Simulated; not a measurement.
# MoSi2 (Si2Mo-type): a single-point run

Aim: a sound single-point run of MoSi2 (Si2Mo-type). The structure is shown as the input types it.

Method: DFT PBE, scalar-relativistic, plane waves, PAW.

## 1. The starting structure

Symmetry: I4/mmm, No. 139, tetragonal system. Conventional cell: a = 3.217 Å, b = 3.217 Å, c = 7.873 Å, α = 90.00°, β = 90.00°, γ = 90.00°. Si (site symmetry 4mm) has 5 Si at 2.60 to 2.64 Å and 5 Mo at 2.62 to 2.64 Å in its first shell of neighbours. Mo (site symmetry 4/mmm) has 10 Si at 2.62 to 2.64 Å in its first shell of neighbours.

Structure file:

```
Si Mo
1.0
    -1.60852    1.60852    3.93657
     1.60852   -1.60852    3.93657
     1.60852    1.60852   -3.93657
Si Mo
2 1
Direct
  0.33511 0.33511 0.00000
  0.66489 0.66489 0.00000
  0.00000 0.00000 0.00000
```

## 2. Running it

input.yaml reads:

```yaml
crystal:
  lattice:
    - [-1.608518952, 1.608518952, 3.936566622]
    - [1.608518952, -1.608518952, 3.936566622]
    - [1.608518952, 1.608518952, -3.936566622]
  atoms:
    - { symbol: Si, position: [0.3351149525, 0.3351149525, 0.0] }
    - { symbol: Si, position: [0.6648850475, 0.6648850475, 0.0] }
    - { symbol: Mo, position: [0.0, 0.0, 0.0] }
basis:
  ecutwfc: 420
  ecutrho_ratio: 4
kpoints:
  mp_grid: { grid: [14, 14, 14] }
hamiltonian:
  xc: pbe
scf:
  occupations: { method: gaussian, width: 0.05 }
  mixing: { algorithm: anderson, beta: 0.001, ndim: 1 }
  max_iter: 75
output:
  forces: true
  stress: true
```

On the command line:

```bash
$ dft run input.yaml --threads 4 --pin off --max-ram 7168MiB --backend cpu --events-out ev --progress --plain --runs-dir out
```

**Question.** How will this run end, and is anything wrong with its input?

The run converged and reported no error. That alone doesn't make the input a sound one.

In the input, scf.mixing.algorithm is anderson; scf.mixing.beta is 0.001; scf.mixing.ndim is 1. What could go wrong: mixing too weak. The residual crept for many cycles and then fell at once, which so weak a step can't do by itself: the program changed its mixing. Several mixing settings were changed at once, so this run can't tell how much each is to blame.

The test: delete scf.mixing.algorithm, scf.mixing.beta and scf.mixing.ndim (the default then holds).

Run times: of two timed runs behind this (inputs of 3 atoms), the shorter took 11 s of wall time and the longer 13 s, on 4 threads of Arm Neoverse V2. Of these: PBE single point, 13 s. The hosts were shared, so the times are rough. The program was a development build.
